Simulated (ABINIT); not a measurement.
# CsSnBr3 (Pm-3m) in ABINIT: settings compared

Aim: see how the results for CsSnBr3 move with the level of theory and the settings. Levels: LDA, revPBE, RPBE, PBEsol, LDA-PZ, HCTH407. Tasks: band structure.

Everything below comes from runs of ABINIT 10.8.3 (patched build). Logs are shortened: lines on timing, memory, paths and dates and some standing lists are left out, and cuts for length are marked. The log counts tension as positive stress, the text compression.

### Step 1. Starting point

Symmetry: Pm-3m, No. 221, cubic system. The conventional cell has a = 5.839 Å, b = 5.839 Å, c = 5.839 Å, α = 90.00°, β = 90.00°, γ = 90.00°. Cs (site symmetry m-3m) is surrounded by 12 Br at 4.13 Å. Around Sn (site symmetry m-3m) lie 6 Br at 2.92 Å. Around Br (site symmetry 4/mmm) lie 2 Sn at 2.92 Å.

The cell is a database's computed one.

### Step 2. Band structure, LDA

The input, run.abi:

```
# Datasets: ground state, then fixed potential
ndtset 2

# Pseudopotentials
pp_dirpath "./"
pseudos "Cs.LDA_PW-JTH.xml, Sn.LDA_PW-JTH_sp.xml, Br.LDA_PW-JTH.xml"

# Structure
acell 11.0341214431 11.0341214431 11.0341214431
rprim
     1.0000000000     0.0000000000     0.0000000000
     0.0000000000     1.0000000000     0.0000000000
     0.0000000000     0.0000000000     1.0000000000
ntypat 3
znucl 55 50 35
natom 5
typat 1 2 3 3 3
xred
     0.0000000000     0.0000000000     0.0000000000
     0.5000000000     0.5000000000     0.5000000000
     0.0000000000     0.5000000000     0.5000000000
     0.5000000000     0.5000000000     0.0000000000
     0.5000000000     0.0000000000     0.5000000000

# Plane-wave basis
ecut 20.0
pawecutdg 40.0

# Exchange and correlation
ixc 7

# Bands and occupations
occopt 3
tsmear 0.05 eV

# SCF cycle
nstep 100

# Output
iomode 3
prtwf 0
prteig 0
prtebands 0
enunit 1
prtden1 1

# Dataset 1
kptopt1 1
ngkpt1 5 5 5
nshiftk1 1
shiftk1 0.0 0.0 0.0
nband1 21
tolvrs1 1.0e-9

# Dataset 2: bands along G-X-M-G-R-X
iscf2 -2
getden2 1
nband2 25
nbdbuf2 2
tolwfr2 1.0e-12
kptopt2 -5
ndivsm2 8
prteig2 1
kptbounds2
     0.0000000000     0.0000000000     0.0000000000
     0.0000000000     0.5000000000     0.0000000000
     0.5000000000     0.5000000000     0.0000000000
     0.0000000000     0.0000000000     0.0000000000
     0.5000000000     0.5000000000     0.5000000000
     0.0000000000     0.5000000000     0.0000000000
```

Potentials or basis: JTH PAW LDA v2.0 sp.

The run is started by

```sh
$ abinit run.abi > log 2>&1
```

run.abo:

```text
.Version 10.8.3 of ABINIT
 DATASET    1 : space group Pm -3 m (#221); Bravais cP (primitive cubic)
================================================================================
 Values of the parameters that define the memory need for DATASET  1.
     intxc =       0    ionmov =       0      iscf =      17    lmnmax =      18
     lnmax =       6     mgfft =      48  mpssoang =       3    mqgrid =    3142
     natom =       5  nloc_mem =       2    nspden =       1   nspinor =       1
    nsppol =       1      nsym =      48    n1xccc =       1    ntypat =       3
    occopt =       3   xclevel =       1
       mpw =        5761          nfft =      110592          nkpt =          10
 PAW method is used; the additional fine FFT grid is defined by:
   mgfftf=        64    nfftf =    262144
================================================================================
================================================================================

 DATASET    2 : space group Pm -3 m (#221); Bravais cP (primitive cubic)
================================================================================
 Values of the parameters that define the memory need for DATASET  2.
     intxc =       0    ionmov =       0      iscf =      -2    lmnmax =      18
     lnmax =       6     mgfft =      48  mpssoang =       3    mqgrid =    3142
     natom =       5  nloc_mem =       2    nspden =       1   nspinor =       1
    nsppol =       1      nsym =      48    n1xccc =       1    ntypat =       3
    occopt =       3   xclevel =       1
       mpw =        5769          nfft =      110592          nkpt =          53
 PAW method is used; the additional fine FFT grid is defined by:
   mgfftf=        64    nfftf =    262144
================================================================================
================================================================================

--------------------------------------------------------------------------------
------------- Echo of variables that govern the present computation ------------
--------------------------------------------------------------------------------
 -outvars: echo values of preprocessed input variables --------
            acell      1.1034121443E+01  1.1034121443E+01  1.1034121443E+01 Bohr
              amu      1.32905430E+02  1.18710000E+02  7.99040000E+01
             ecut      2.00000000E+01 Hartree
           enunit           1
           getden1          0
           getden2          1
             iscf1         17
             iscf2         -2
                       outvar_i_n : Printing only first  50 k-points.
              ixc           7
           jdtset        1    2
                       outvar_i_n : Printing only first  50 k-points.
           kptopt1          1
           kptopt2         -5
         kptrlatt        5    0    0      0    5    0      0    0    5
          kptrlen1     5.51706072E+01
          kptrlen2     3.00000000E+01
            natom           5
            nband1         21
            nband2         25
           nbdbuf1          0
           nbdbuf2          2
           ndtset           2
           ndivsm1          0
           ndivsm2          8
            ngfft          48      48      48
          ngfftdg          64      64      64
             nkpt1         10
             nkpt2         53
            nstep         100
             nsym          48
           ntypat           3
           occopt           3
        pawecutdg      4.00000000E+01 Hartree
        prtebands           0
           prteig1          0
           prteig2          1
            prtwf           0
           shiftk1     0.00000000E+00  0.00000000E+00  0.00000000E+00
           shiftk2     5.00000000E-01  5.00000000E-01  5.00000000E-01
          spgroup         221
           tolvrs1     1.00000000E-09
           tolvrs2     0.00000000E+00
           tolwfr1     0.00000000E+00
           tolwfr2     1.00000000E-12
           tsmear      1.83746611E-03 Hartree
            typat      1  2  3  3  3
           useylm           1
                       outvars : Printing only first  50 k-points.
           xangst      0.0000000000E+00  0.0000000000E+00  0.0000000000E+00
                       2.9195028030E+00  2.9195028030E+00  2.9195028030E+00
[... 297 lines left out ...]
  1.8322E-01
 Non-SCF case, kpt    2 (  0.00000  0.06250  0.00000), residuals and eigenvalues=
[... 505 lines left out ...]
 -3.2146E-01 -2.7026E-01 -1.8138E-01 -1.8028E-01 -1.2888E-01 -1.1176E-01
 -1.0825E-01 -1.0429E-01 -1.0228E-01 -1.0120E-01 -6.7465E-02  5.6411E-02
  1.3335E-01  1.5400E-01  1.5943E-01  1.6007E-01  1.6130E-01  1.7253E-01
  1.9287E-01
 Non-SCF case, kpt   53 (  0.00000  0.50000  0.00000), residuals and eigenvalues=
  6.14E-13  2.72E-13  9.10E-13  3.05E-13  2.48E-13  8.73E-13  4.43E-13  9.39E-13
  2.58E-13  9.22E-13  3.15E-13  8.60E-13  6.04E-13  4.18E-13  5.04E-13  3.90E-13
  1.89E-13  5.98E-13  3.74E-13  5.30E-13  5.61E-13  9.59E-13  3.80E-13  7.66E-13
  6.20E-12
 -8.1013E-01 -5.6310E-01 -5.5589E-01 -5.5004E-01 -3.2156E-01 -3.2148E-01
 -3.2148E-01 -2.6857E-01 -1.8238E-01 -1.8238E-01 -1.2845E-01 -1.0878E-01
 -1.0878E-01 -1.0732E-01 -1.0147E-01 -1.0147E-01 -6.8011E-02  5.7098E-02
  1.3223E-01  1.5469E-01  1.5940E-01  1.6278E-01  1.6278E-01  1.7166E-01
  1.9207E-01

--- !ResultsGS
iteration_state: {dtset: 2, }
comment   : Summary of ground state results
lattice_vectors:
- [ 11.0341214,   0.0000000,   0.0000000, ]
- [  0.0000000,  11.0341214,   0.0000000, ]
- [  0.0000000,   0.0000000,  11.0341214, ]
lattice_lengths: [  11.03412,   11.03412,   11.03412, ]
lattice_angles: [ 90.000,  90.000,  90.000, ] # degrees, (23, 13, 12)
lattice_volume:   1.3434245E+03
convergence: {deltae:  0.000E+00, res2:  0.000E+00, residm:  9.992E-13, diffor:  0.000E+00, }
etotal    :  -6.55821505E+01
entropy   :   0.00000000E+00
fermie    :   2.81495582E-03
cartesian_stress_tensor: null
pressure_GPa: null
xred      :
- [  0.0000E+00,   0.0000E+00,   0.0000E+00, Cs]
- [  5.0000E-01,   5.0000E-01,   5.0000E-01, Sn]
- [  0.0000E+00,   5.0000E-01,   5.0000E-01, Br]
- [  5.0000E-01,   5.0000E-01,   0.0000E+00, Br]
- [  5.0000E-01,   0.0000E+00,   5.0000E-01, Br]
cartesian_forces: null
force_length_stats: {min: null, max: null, mean: null, }
...

 Integrated electronic density in atomic spheres:
 ------------------------------------------------
 Atom  Sphere_radius  Integrated_density
    1        2.20660          5.33624761
    2        2.70162          2.21877435
    3        2.20919          4.92069773
    4        2.20919          4.92069773
    5        2.20919          4.92069773

================================================================================

 ----iterations are completed or convergence reached----

 Mean square residual over all n,k,spin=   50.406E-14; max=  99.915E-14
 reduced coordinates (array xred) for    5 atoms
       0.000000000000      0.000000000000      0.000000000000
       0.500000000000      0.500000000000      0.500000000000
       0.000000000000      0.500000000000      0.500000000000
       0.500000000000      0.500000000000      0.000000000000
       0.500000000000      0.000000000000      0.500000000000

 cartesian coordinates (angstrom) at end:
    1      0.00000000000000     0.00000000000000     0.00000000000000
    2      2.91950280303170     2.91950280303170     2.91950280303170
    3      0.00000000000000     2.91950280303170     2.91950280303170
    4      2.91950280303170     2.91950280303170     0.00000000000000
    5      2.91950280303170     0.00000000000000     2.91950280303170
 length scales= 11.034121443100 11.034121443100 11.034121443100 bohr
              =  5.839005606063  5.839005606063  5.839005606063 angstroms
 Eigenvalues (   eV  ) for nkpt=  53  k points:
 kpt#   1, nband= 25, wtk=  1.00000, kpt=  0.0000  0.0000  0.0000 (reduced coord)
 -22.04593  -15.46865  -14.96957  -14.96957   -8.76320   -8.76320   -8.76320   -6.25419
  -5.05533   -5.05533   -5.05533   -2.77137   -2.77137   -2.77137   -2.63823   -2.63823
  -2.63823    2.09201    3.25180    3.25180    3.96855    3.96855    3.96855    4.98560
   4.98560
 kpt#   2, nband= 25, wtk=  1.00000, kpt=  0.0000  0.0625  0.0000 (reduced coord)
 -22.04588  -15.46481  -14.97382  -14.96948   -8.76259   -8.76259   -8.76259   -6.34246
  -5.05206   -5.05206   -4.93558   -2.77737   -2.77723   -2.77723   -2.64432   -2.64432
  -2.64144    2.13432    3.27700    3.28474    3.98313    3.99565    3.99565    4.84449
   4.97961
 kpt#   3, nband= 25, wtk=  1.00000, kpt=  0.0000  0.1250  0.0000 (reduced coord)
 -22.04574  -15.45351  -14.98633  -14.96925   -8.76118   -8.76093   -8.76093   -6.53616
  -5.04262   -5.04262   -4.65218   -2.79461   -2.79461   -2.79429   -2.66088   -2.66088
  -2.64544    2.25771    3.35067    3.38087    4.02671    4.07221    4.07221    4.44746
   4.96887
 kpt#   4, nband= 25, wtk=  1.00000, kpt=  0.0000  0.1875  0.0000 (reduced coord)
 -22.04554  -15.43535  -15.00628  -14.96891   -8.75896   -8.75843   -8.75843   -6.74847
[... 234 lines left out ...]
 -22.04451  -15.30774  -15.12681  -14.98028   -8.75404   -8.75241   -8.74650   -7.47800
  -4.85486   -4.74938   -3.53694   -3.13481   -2.90541   -2.84384   -2.74014   -2.73247
  -1.79288    1.48008    3.71005    4.03243    4.08294    4.38465    4.41038    4.77134
   5.32841
 kpt#  52, nband= 25, wtk=  1.00000, kpt=  0.0455  0.5000  0.0455 (reduced coord)
 -22.04464  -15.31886  -15.12671  -14.97072   -8.75102   -8.74904   -8.74744   -7.35405
  -4.93560   -4.90572   -3.50703   -3.04114   -2.94576   -2.83798   -2.78311   -2.75390
  -1.83582    1.53503    3.62864    4.19068    4.33836    4.35563    4.38930    4.69469
   5.24839
 kpt#  53, nband= 25, wtk=  1.00000, kpt=  0.0000  0.5000  0.0000 (reduced coord)
 -22.04468  -15.32265  -15.12666  -14.96743   -8.74998   -8.74790   -8.74790   -7.30814
  -4.96278   -4.96278   -3.49542   -2.96017   -2.96017   -2.92041   -2.76117   -2.76117
  -1.85067    1.55372    3.59807    4.20922    4.33752    4.42955    4.42955    4.67108
   5.22661

== END DATASET(S) ==============================================================
================================================================================

 -outvars: echo values of variables after computation  --------
            acell      1.1034121443E+01  1.1034121443E+01  1.1034121443E+01 Bohr
           etotal1    -6.5582150489E+01
            fcart1    -0.0000000000E+00 -0.0000000000E+00 -0.0000000000E+00
                      -0.0000000000E+00 -0.0000000000E+00 -0.0000000000E+00
                      -0.0000000000E+00 -0.0000000000E+00 -0.0000000000E+00
                      -0.0000000000E+00 -0.0000000000E+00 -0.0000000000E+00
                      -0.0000000000E+00 -0.0000000000E+00 -0.0000000000E+00
           strten1     7.2594300143E-05  7.2594300143E-05  7.2594300143E-05
                       0.0000000000E+00  0.0000000000E+00  0.0000000000E+00
           xangst      0.0000000000E+00  0.0000000000E+00  0.0000000000E+00
                       2.9195028030E+00  2.9195028030E+00  2.9195028030E+00
                       0.0000000000E+00  2.9195028030E+00  2.9195028030E+00
                       2.9195028030E+00  2.9195028030E+00  0.0000000000E+00
                       2.9195028030E+00  0.0000000000E+00  2.9195028030E+00
             xred      0.0000000000E+00  0.0000000000E+00  0.0000000000E+00
                       5.0000000000E-01  5.0000000000E-01  5.0000000000E-01
                       0.0000000000E+00  5.0000000000E-01  5.0000000000E-01
                       5.0000000000E-01  5.0000000000E-01  0.0000000000E+00
                       5.0000000000E-01  0.0000000000E+00  5.0000000000E-01
 Calculation completed.
```

It took 3.1 min on 1 thread of Arm Neoverse V1, shared host; peak memory 0.23 GiB.

Results:

* Free energy: -1784.5812 eV
* Band gap on the k mesh: 1.84 eV, direct
* Valence electrons inside the program's atomic spheres: Cs 5.34; Sn 2.22; Br 4.92

Levels at the corners of the path, in eV from the valence-band top:
```
point  band 14  band 15  band 16  band 17  band 18  band 19  band 20  band 21
    Γ    -2.86    -2.73    -2.73    -2.73     2.00     3.16     3.16     3.87
    X    -3.01    -2.85    -2.85    -1.94     1.46     3.50     4.12     4.24
    M    -3.14    -3.14    -2.37    -0.95     0.99     0.99     3.93     4.31
    Γ    -2.86    -2.73    -2.73    -2.73     2.00     3.16     3.16     3.87
    R    -2.36    -2.36    -2.36     0.00     0.44     0.44     0.44     3.55
    X    -3.01    -2.85    -2.85    -1.94     1.46     3.50     4.12     4.24
```

Caveat: the cutoff is too short for stress, so the log's stress isn't used; spin-orbit coupling is left out, which moves the levels of the heavy elements; this set keeps more shells in the core, which shifts pressures and gaps; an odd mesh through Γ misses points on the zone boundary, where band edges often lie.

### Step 3. Band structure, revPBE

Changes to run.abi since step 2:

```diff
@@ -5,10 +5,10 @@
 pp_dirpath "./"
-pseudos "Cs.LDA_PW-JTH.xml, Sn.LDA_PW-JTH_sp.xml, Br.LDA_PW-JTH.xml"
+pseudos "Cs.GGA_PBE-JTH.xml, Sn.GGA_PBE-JTH.xml, Br.GGA_PBE-JTH.xml"
 
 # Structure
-acell 11.0341214431 11.0341214431 11.0341214431
+acell 3*1.0
 rprim
-     1.0000000000     0.0000000000     0.0000000000
-     0.0000000000     1.0000000000     0.0000000000
-     0.0000000000     0.0000000000     1.0000000000
+    11.0341214431     0.0000000000     0.0000000000
+     0.0000000000    11.0341214431     0.0000000000
+     0.0000000000     0.0000000000    11.0341214431
 ntypat 3
@@ -25,3 +25,3 @@
 # Plane-wave basis
-ecut 20.0
+ecut 544.227725 eV
 pawecutdg 40.0
@@ -29,3 +29,3 @@
 # Exchange and correlation
-ixc 7
+ixc 14
 
@@ -43,4 +43,6 @@
 prtebands 0
-enunit 1
 prtden1 1
+prtvha1 1
+prtvclmb1 1
+prtpot1 1
 
@@ -51,3 +53,3 @@
 shiftk1 0.0 0.0 0.0
-nband1 21
+nband1 27
 tolvrs1 1.0e-9
@@ -57,3 +59,3 @@
 getden2 1
-nband2 25
+nband2 31
 nbdbuf2 2
```

Potentials or basis: JTH PAW PBE v2.0.

The run is started by

```sh
$ abinit run.abi > log 2>&1
```

Wall time 5.1 min (1 thread of Arm Neoverse V1, shared host); peak memory 0.3 GiB.

Results (log left out):

| Quantity | Value |
| --- | --- |
| Free energy | -3564.6703 eV |
| Band gap on the k mesh | 1.90 eV, direct |
| Valence electrons inside the program's atomic spheres | Cs 5.35; Sn 11.75; Br 4.95 |

Levels at the corners of the path, in eV from the valence-band top:
```tsv
point	band 20	band 21	band 22	band 23	band 24	band 25
Γ	-2.91	-2.91	-2.91	2.48	3.46	3.46
X	-3.02	-3.02	-2.01	1.51	3.88	4.38
M	-3.28	-2.56	-0.98	1.06	1.06	3.96
Γ	-2.91	-2.91	-2.91	2.48	3.46	3.46
R	-2.55	-2.55	0.00	0.54	0.54	0.54
X	-3.02	-3.02	-2.01	1.51	3.88	4.38
```

Caveat: the cutoff is too short for stress, so the log's stress isn't used; the PAW data sets were made with another functional, which shifts forces and pressure a little; spin-orbit coupling is left out, which moves the levels of the heavy elements; an odd mesh through Γ misses points on the zone boundary, where band edges often lie.

### Step 4. Band structure, RPBE

Changes to run.abi since step 3:

```diff
@@ -1,5 +1,3 @@
-# Datasets: ground state, then fixed potential
 ndtset 2
 
-# Pseudopotentials
 pp_dirpath "./"
@@ -7,8 +5,7 @@
 
-# Structure
-acell 3*1.0
+acell 3*1.0 Angstrom
 rprim
-    11.0341214431     0.0000000000     0.0000000000
-     0.0000000000    11.0341214431     0.0000000000
-     0.0000000000     0.0000000000    11.0341214431
+     5.8390056100     0.0000000000     0.0000000000
+     0.0000000000     5.8390056100     0.0000000000
+     0.0000000000     0.0000000000     5.8390056100
 ntypat 3
@@ -24,3 +21,2 @@
 
-# Plane-wave basis
 ecut 544.227725 eV
@@ -28,6 +24,4 @@
 
-# Exchange and correlation
-ixc 14
+ixc 15
 
-# Bands and occupations
 occopt 3
@@ -35,6 +29,4 @@
 
-# SCF cycle
 nstep 100
 
-# Output
 iomode 3
@@ -43,2 +35,3 @@
 prtebands 0
+enunit 1
 prtden1 1
@@ -48,3 +41,2 @@
 
-# Dataset 1
 kptopt1 1
@@ -56,3 +48,2 @@
 
-# Dataset 2: bands along G-X-M-G-R-X
 iscf2 -2
```

The run is started by

```sh
$ abinit run.abi > log 2>&1
```

Run time: 5.1 min. Hardware: 1 thread of Arm Neoverse V1, shared host; peak memory 0.29 GiB.

Results (log left out):

- Free energy: -3564.4187 eV
- Band gap on the k mesh: 1.91 eV, direct
- Valence electrons inside the program's atomic spheres: Cs 5.36; Sn 11.75; Br 4.95

Levels at the corners of the path, in eV from the valence-band top:
| point | band 19 | band 20 | band 21 | band 22 | band 23 | band 24 | band 25 | band 26 |
| --- | --- | --- | --- | --- | --- | --- | --- | --- |
| Γ | -3.05 | -2.92 | -2.92 | -2.92 | 2.51 | 3.46 | 3.46 | 4.06 |
| X | -3.17 | -3.03 | -3.03 | -2.01 | 1.51 | 3.88 | 4.39 | 4.39 |
| M | -3.29 | -3.29 | -2.58 | -0.98 | 1.07 | 1.07 | 3.97 | 4.52 |
| Γ | -3.05 | -2.92 | -2.92 | -2.92 | 2.51 | 3.46 | 3.46 | 4.06 |
| R | -2.56 | -2.56 | -2.56 | 0.00 | 0.56 | 0.56 | 0.56 | 3.95 |
| X | -3.17 | -3.03 | -3.03 | -2.01 | 1.51 | 3.88 | 4.39 | 4.39 |

Caveat: the cutoff is too short for stress, so the log's stress isn't used; the PAW data sets were made with another functional, which shifts forces and pressure a little; spin-orbit coupling is left out, which moves the levels of the heavy elements; an odd mesh through Γ misses points on the zone boundary, where band edges often lie.

(Part 1 of 2 ends here.)
